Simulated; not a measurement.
La on an Al site + Al on a La site in La3Al

Level of theory: PBE, no spin polarisation, scalar-relativistic; plane waves to 420 eV (PAW set soft_2), k-mesh 3×3×3.

The relaxed host crystal (no gap at this level of theory):

```cif
data_structure
_symmetry_space_group_name_H-M 'P 1'
_symmetry_Int_Tables_number 1
_cell_length_a 7.2218
_cell_length_b 7.2218
_cell_length_c 5.4718
_cell_angle_alpha 90.000
_cell_angle_beta 90.000
_cell_angle_gamma 120.000
_cell_volume 247.14
loop_
_atom_site_label
_atom_site_type_symbol
_atom_site_fract_x
_atom_site_fract_y
_atom_site_fract_z
_atom_site_occupancy
Al1 Al 0.66667 0.33333 0.75000 1
Al2 Al 0.33333 0.66667 0.25000 1
La1 La 0.18132 0.36263 0.75000 1
La2 La 0.63737 0.81868 0.75000 1
La3 La 0.18132 0.81868 0.75000 1
La4 La 0.81868 0.63737 0.25000 1
La5 La 0.36263 0.18132 0.25000 1
La6 La 0.81868 0.18132 0.25000 1
```

Supercell of 24 atoms, rows of the matrix [[-1,0,-1],[1,1,-1],[0,-1,-1]] times the cell vectors; La on an Al site at (0.667, 0.333, 0.750); Al on a La site at (-0.181, -0.363, 1.250) in fractions of the cell above. Atoms are relaxed at the host's cell, from a start shaken by 0.03 Å near the defect.

Distances from the La atom (Å), by shell of the perfect crystal:

| shell | perfect crystal | relaxed, charge 0 |
| --- | --- | --- |
| 5 La | 3.33 | 3.46 (3.26 to 3.66) |
| 1 Al | 3.33 | 3.34 |
| 6 La | 3.62 | 3.68 (3.45 to 4.09) |

```tsv
charge	gap of the cell on the mesh (eV)
0	0.00
```

No formation energy is given, since most atoms moved, so the host may distort by itself.

Relaxed cell at charge 0:

```
La3Al La_Al+Al_La charge 0
1.0
    -7.2218    0.0000   -5.4718
     3.6109    6.2542   -5.4718
     3.6109   -6.2542   -5.4718
La Al
18 6
Direct
  0.0983 0.7493 0.4102
  0.4117 0.5845 0.2305
  0.0592 0.2942 0.9236
  0.7530 0.9213 0.5724
  0.2638 0.9218 0.0524
  0.9405 0.5820 0.7359
  0.5842 0.2263 0.4361
  0.5801 0.7448 0.9451
  0.2519 0.3591 0.6041
  0.9121 0.0632 0.2725
  0.9430 0.7084 0.0777
  0.5758 0.4180 0.7823
  0.3991 0.7797 0.5873
  0.0586 0.3800 0.2918
  0.7499 0.0977 0.9194
  0.1026 0.9736 0.6944
  0.7305 0.6020 0.3914
  0.4266 0.2468 0.0788
  0.7437 0.4078 0.0994
  0.4400 0.0821 0.7649
  0.5597 0.9205 0.2585
  0.2596 0.5882 0.9022
  0.8902 0.2597 0.6033
  0.2756 0.0650 0.3754
```

Caveats: most atoms moved far, the host may distort by itself; small supercell, so energies and levels can be off by tenths of an eV; one random start near the defect, so other minima are possible.

Wall-clock times, where recorded: PBE single point (24 atoms), 9.5 s; PBE cell relaxation (8 atoms), 13 s; PBE relaxation (24 atoms), 7.4 min. They ran on 8 threads of Arm Neoverse V2. Launch command: `dft run input.yaml --threads 8 --pin off --max-ram 14336MiB --backend cpu --events-out ev --progress --plain --runs-dir out`. This isn't a like-for-like benchmark. The machines were shared, so the times are rough. The program was a development build.
